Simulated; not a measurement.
The system is Sb2Au.

```
CELL_PARAMETERS angstrom
0.00000 3.32800 3.32800
3.32800 0.00000 3.32800
3.32800 3.32800 0.00000
ATOMIC_POSITIONS crystal
Au 0.00000 0.00000 0.00000
Sb 0.75000 0.75000 0.75000
Sb 0.25000 0.25000 0.25000
```

```yaml
Program: an electronic-structure code
Task: relaxation of cell and atoms
Functional: r2SCAN
Potentials_or_basis: built-in PAW
Cutoff: "500 eV (not typed: the program's choice for these potentials)"
k_mesh: 7 × 7 × 7
Occupations: fermi-dirac, width 0.05 eV
Spin: no spin polarisation
```

At the start: volume 24.57 Å³/atom.

Q: How do energy, volume and symmetry change on relaxing?

A: It ends after 5 steps and the volume is 26.67 Å³/atom (+8.5 %); space group Fm-3m (No. 225, to 0.05 Å).

Step by step:
| step | energy change (eV) | largest force (eV/Å) | volume (Å³) |
| --- | --- | --- | --- |
| 1 | 0.0000 | 0.0000 | 73.72 |
| 2 | -0.0694 | 0.0000 | 85.03 |
| 3 | -0.1379 | 0.0000 | 80.74 |
| 4 | -0.1398 | 0.0000 | 80.01 |
| 5 | -0.1411 | 0.0000 | 80.01 |

Final structure:
```xyz
3
Lattice="0.0000 3.4201 3.4201 3.4201 0.0000 3.4201 3.4201 3.4201 0.0000" Properties=species:S:1:pos:R:3 pbc="T T T"
Au    0.0000    0.0000    0.0000
Sb    5.1301    5.1301    5.1301
Sb    1.7100    1.7100    1.7100
```

Caveat: the plane-wave basis is chosen anew once the cell has moved, so the energies of steps on either side of that aren't comparable; the PAW data sets come from PBE, with cores solved anew for the run's functional, which leaves a small shift of forces and pressure.

Cost: the r2SCAN cell relaxation behind this (3 atoms in its input) took 15 s on 2 threads of Arm Neoverse V2, with a peak memory of 0.58 GiB. Command: `dft run input.yaml --threads 2 --pin off --max-ram 5632MiB --backend cpu --events-out ev --progress --plain --runs-dir out`. The host was shared, so the time is rough. The program was a development build.
